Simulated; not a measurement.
This script for the program, Python API starts 6 runs on FeCo, space group Cmmm. What input does the engine get in each?

`run_kconv.py`:
```python
"""k-point test for FeCo."""

import warnings

import dft as az
from tabulate import tabulate

SETTINGS = {
    "functional": "lda",
    "smearing": "fermi_dirac",
    "sigma": 0.15,
}


def main() -> None:
    warnings.simplefilter("ignore", az.DeckWarning)

    lattice = az.Lattice.of(
        (1.416725, -2.007249, 0.0),
        (1.416725, 2.007249, 0.0),
        (0.0, 0.0, 3.99452),
    )
    sites = [
        ("Fe", (0.5, 0.5, 0.5)),
        ("Co", (0.0, 0.0, 0.0)),
    ]
    feco = az.Crystal(lattice=lattice)
    for symbol, position in sites:
        feco = feco.atom(symbol, position)
    feco = feco.moments(Fe=3.5, Co=2.5)

    job = (
        feco.calculation()
        .functional(SETTINGS["functional"])
        .pseudopotentials("paw")
        .basis(16 * az.Ha)
        .occupations(SETTINGS["smearing"], width=SETTINGS["sigma"])  # the run then minimises F = E - TS
        .spin("collinear")
    )

    rows = []
    for value in [(3, 3, 2), (4, 4, 3), (6, 6, 4), (8, 8, 5), (10, 10, 6), (12, 12, 7)]:
        rep = job.kpoints(*value).run(threads=1, backend="cpu").report
        rows.append((value, rep["free_energy_ev"] / len(rep["lattice"]["sites"]), rep["n_iterations"], rep["magnetization_mub"], rep["n_kpoints"]))

    print(tabulate(rows, headers=["mesh", "F/atom (eV)", "iterations", "moment (muB)", "k-points"], floatfmt=".4f", tablefmt="plain"))

    # differences from the last row
    for row in rows[:-1]:
        shift = 1000 * (row[1] - rows[-1][1])
        print(f"{row[0]}: {shift:+.2f} meV/atom" + ("  (within 1 meV)" if abs(shift) < 1 else ""))


if __name__ == "__main__":
    main()
```

Run 1:
```yaml
crystal:
  lattice:
    - [1.416725, -2.007249, 0.0]
    - [1.416725, 2.007249, 0.0]
    - [0.0, 0.0, 3.99452]
  atoms:
    - { symbol: Fe, position: [0.5, 0.5, 0.5] }
    - { symbol: Co, position: [0.0, 0.0, 0.0] }
basis:
  ecutwfc: 435.382179935808
kpoints:
  mp_grid:
    grid: [3, 3, 2]
hamiltonian:
  xc: lda
  pseudopotentials:
    kind: paw
magnetization:
  spin_polarized: true
  per_species:
    Co: 2.5
    Fe: 3.5
scf:
  occupations:
    method: fermi_dirac
    width: 0.15
```

Run 2, against run 1:
```diff
-    grid: [3, 3, 2]
+    grid: [4, 4, 3]
```

Run 3, against run 1:
```diff
-    grid: [3, 3, 2]
+    grid: [6, 6, 4]
```

Run 4, against run 1:
```diff
-    grid: [3, 3, 2]
+    grid: [8, 8, 5]
```

Run 5, against run 1:
```diff
-    grid: [3, 3, 2]
+    grid: [10, 10, 6]
```

Run 6, against run 1:
```diff
-    grid: [3, 3, 2]
+    grid: [12, 12, 7]
```

Output of `python run_kconv.py`:
```text
mesh           F/atom (eV)    iterations    moment (muB)    k-points
(3, 3, 2)       -4741.2508            12          4.8126           8
(4, 4, 3)       -4741.2859            12          3.9370          14
(6, 6, 4)       -4741.2963            12          4.2571          39
(8, 8, 5)       -4741.2953            11          4.2324          63
(10, 10, 6)     -4741.2914            11          4.2196         124
(12, 12, 7)     -4741.2926            12          4.1833         172
(3, 3, 2): +41.82 meV/atom
(4, 4, 3): +6.74 meV/atom
(6, 6, 4): -3.72 meV/atom
(8, 8, 5): -2.68 meV/atom
(10, 10, 6): +1.21 meV/atom
```

The magnetic order follows from the starting moments and needn't be the lowest. The overall sign of a collinear moment is arbitrary, and semilocal functionals can give small moments to compounds that are paramagnetic. The smearing is wide enough that free energy and stress hold a thermal part of the electrons. The structure comes from a database of computed cells and needn't be a stable or known phase. Shifts are counted from the finest mesh, which is itself no proven limit. Run time: 34 s on 1 thread of AMD EPYC 7R43 64-Core Processor (Zen 3), with other jobs on the host, peak memory 0.55 GiB.
